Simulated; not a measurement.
A first try at an all-electron LAPW single point of CdSe, space group Fm-3m, using the program's Python interface.

The cells in order, each with its output:

**Cell 1**
```python
import warnings

import dft as az
import numpy as np
```

**Cell 2**
```python
FUNCTIONAL = 'pbesol'
MESH = (5, 5, 5)
SMEARING = 'Fixed'
```

**Cell 3**
```python
warnings.simplefilter('ignore', az.DeckWarning)
```

**Cell 4**
```python
lattice = az.Lattice.of(
    [0.0, 2.873958, 2.873958],
    [2.873958, 0.0, 2.873958],
    [2.873958, 2.873958, 0.0],
)
sites = [
    ('Cd', [0.0, 0.0, 0.0]),
    ('Se', [0.5, 0.5, 0.5]),
]
structure = az.Crystal(lattice=lattice)
for symbol, position in sites:
    structure = structure.atom(symbol, position)
```

**Cell 5**
```python
calculation = (
    structure.calculation()
    .functional(FUNCTIONAL)
    .kpoints(*MESH)
    .occupations(SMEARING)
    .pseudopotentials('all_electron', lapw=True, basis_error=0.0005)
    .stress()
)
history = []
outcome = calculation.session().plan().execute(on_event=lambda event: history.append(event['data']['dr2_ev']) if event['event'] == 'scf_iter' else None)
r = outcome.report

r['n_electrons']
```
Output:
```text
RunWarning: iter 2: σ=0 fill of 22 bands saw a band overlap (occupied 10.8403 eV > unoccupied 10.6772 eV) — on an unconverged iterate often a transient of an unconverged empty band; one that stands at the close is told there (band_overlap_at_count); if the [...]
RunWarning: the bands overlap at the fill by count (22 filled at each k-point of a channel): the highest filled level, 10.736219 eV at k-index 6, stands 0.0552 eV over the lowest empty one, 10.680990 eV at k-index 0, so that a fill of the lowest levels lies [...]
44.0
```

**Cell 6**
```python
outcome.lattice.cell_ang
```
Output:
```text
array([[0.      , 2.873958, 2.873958],
       [2.873958, 0.      , 2.873958],
       [2.873958, 2.873958, 0.      ]])
```

**Cell 7**
```python
print('density residual by iteration (eV):', ' '.join(f'{value:.1e}' for value in history[:40]))
```
Output:
```text
density residual by iteration (eV): 9.3e-01 6.9e-03 1.0e-02 1.1e-03 2.0e-05 8.7e-07 7.1e-09
```

**Cell 8**
```python
for key in ('converged', 'n_iterations', 'n_electrons', 'n_kpoints', 'n_pw', 'n_symmetry_ops', 'free_energy_ev', 'fermi_energy_ev'):
    print(f'{key:18s} {r[key]}')
```
Output:
```text
converged          True
n_iterations       7
n_electrons        44.0
n_kpoints          10
n_pw               387
n_symmetry_ops     48
free_energy_ev     -218246.75075263667
fermi_energy_ev    10.736219147261355
```

**Cell 9**
```python
# the stress is positive in compression
print('pressure by term (GPa)')
for term, tensor in r['stress_terms_gpa'].items():
    if np.any(tensor):
        print(f'  {term:28s} {np.trace(np.array(tensor)) / 3:12.3f}')
print(f'  {"total":28s} {np.trace(np.array(r["stress_gpa"])) / 3:12.3f}')

errors = r['lapw_basis_errors']
print(f'estimated basis error {1000 * errors["total_ev_per_atom"]:.3f} meV/atom, target {1000 * errors["basis_error_target_ev_per_atom"]:.3f}')
for sphere in errors['spheres']:
    print(f'  {sphere["species"]:2s} muffin-tin radius {sphere["muffin_tin_radius_ang"]:.3f} A, core shells {sphere["core_shells"]}')
```
Output:
```text
pressure by term (GPa)
  full_potential                     -3.709
  scf_correction                     -0.000
  total                              -3.709
estimated basis error 0.184 meV/atom, target 0.500
  Se muffin-tin radius 1.373 A, core shells 3
  Cd muffin-tin radius 1.501 A, core shells 6
```

No error stopped it. What is wrong with the input all the same?

The fault: fixed occupations, though the bands overlap at this level of theory. Mended:

```diff
--- before
+++ after
@@
 MESH = (5, 5, 5)
-SMEARING = 'Fixed'
+SMEARING = 'fermi_dirac'
+SIGMA = 0.05
 
@@
     .kpoints(*MESH)
-    .occupations(SMEARING)
+    .occupations(SMEARING, width=SIGMA)
     .pseudopotentials('all_electron', lapw=True, basis_error=0.0005)
```

Notebook, run cell by cell (the value of a cell's last expression is shown):

(earlier cells as before)

In [2]:
```python
FUNCTIONAL = 'pbesol'
MESH = (5, 5, 5)
SMEARING = 'fermi_dirac'
SIGMA = 0.05
```

In [3]:
```python
warnings.simplefilter('ignore', az.DeckWarning)
```

In [4]:
```python
lattice = az.Lattice.of(
    [0.0, 2.873958, 2.873958],
    [2.873958, 0.0, 2.873958],
    [2.873958, 2.873958, 0.0],
)
sites = [
    ('Cd', [0.0, 0.0, 0.0]),
    ('Se', [0.5, 0.5, 0.5]),
]
structure = az.Crystal(lattice=lattice)
for symbol, position in sites:
    structure = structure.atom(symbol, position)
```

In [5]:
```python
calculation = (
    structure.calculation()
    .functional(FUNCTIONAL)
    .kpoints(*MESH)
    .occupations(SMEARING, width=SIGMA)
    .pseudopotentials('all_electron', lapw=True, basis_error=0.0005)
    .stress()
)
history = []
outcome = calculation.session().plan().execute(on_event=lambda event: history.append(event['data']['dr2_ev']) if event['event'] == 'scf_iter' else None)
r = outcome.report

r['n_electrons']
```
Out [5]:
```text
44.0
```

In [6]:
```python
outcome.lattice.cell_ang
```
Out [6]:
```text
array([[0.      , 2.873958, 2.873958],
       [2.873958, 0.      , 2.873958],
       [2.873958, 2.873958, 0.      ]])
```

In [7]:
```python
print('density residual by iteration (eV):', ' '.join(f'{value:.1e}' for value in history[:40]))
```
```text
density residual by iteration (eV): 9.3e-01 2.5e-02 2.2e-03 2.5e-04 2.6e-05 1.9e-06 1.5e-07 2.4e-08
```

In [8]:
```python
for key in ('converged', 'n_iterations', 'n_electrons', 'n_kpoints', 'n_pw', 'n_symmetry_ops', 'free_energy_ev', 'fermi_energy_ev'):
    print(f'{key:18s} {r[key]}')
```
```text
converged          True
n_iterations       8
n_electrons        44.0
n_kpoints          10
n_pw               387
n_symmetry_ops     48
free_energy_ev     -218246.7622769426
fermi_energy_ev    10.730342227896635
```

In [9]:
```python
# the stress is positive in compression
print('pressure by term (GPa)')
for term, tensor in r['stress_terms_gpa'].items():
    if np.any(tensor):
        print(f'  {term:28s} {np.trace(np.array(tensor)) / 3:12.3f}')
print(f'  {"total":28s} {np.trace(np.array(r["stress_gpa"])) / 3:12.3f}')

errors = r['lapw_basis_errors']
print(f'estimated basis error {1000 * errors["total_ev_per_atom"]:.3f} meV/atom, target {1000 * errors["basis_error_target_ev_per_atom"]:.3f}')
for sphere in errors['spheres']:
    print(f'  {sphere["species"]:2s} muffin-tin radius {sphere["muffin_tin_radius_ang"]:.3f} A, core shells {sphere["core_shells"]}')
```
```text
pressure by term (GPa)
  full_potential                     -3.602
  scf_correction                     -0.001
  total                              -3.602
estimated basis error 0.187 meV/atom, target 0.500
  Se muffin-tin radius 1.373 A, core shells 3
  Cd muffin-tin radius 1.501 A, core shells 6
```

All-electron totals depend on functional, relativistic treatment and basis; only differences at equal settings carry meaning. The mesh is modest for a metal, so energies can be off by several to tens of meV an atom and pressures by half a GPa or more; differences at equal mesh fare better. Only differences from the Fermi energy are physical; the zero of the scale is a convention. This is a high-temperature or high-pressure form, not the ambient phase. Pressure is positive in compression. This cell is a computed structure, which may not be the phase found in nature. Timing: 4.9 s on 1 thread of Arm Neoverse V1 (shared host), peak memory 0.32 GiB.

(Lines on the test bed's own set-up are left out of the output.)
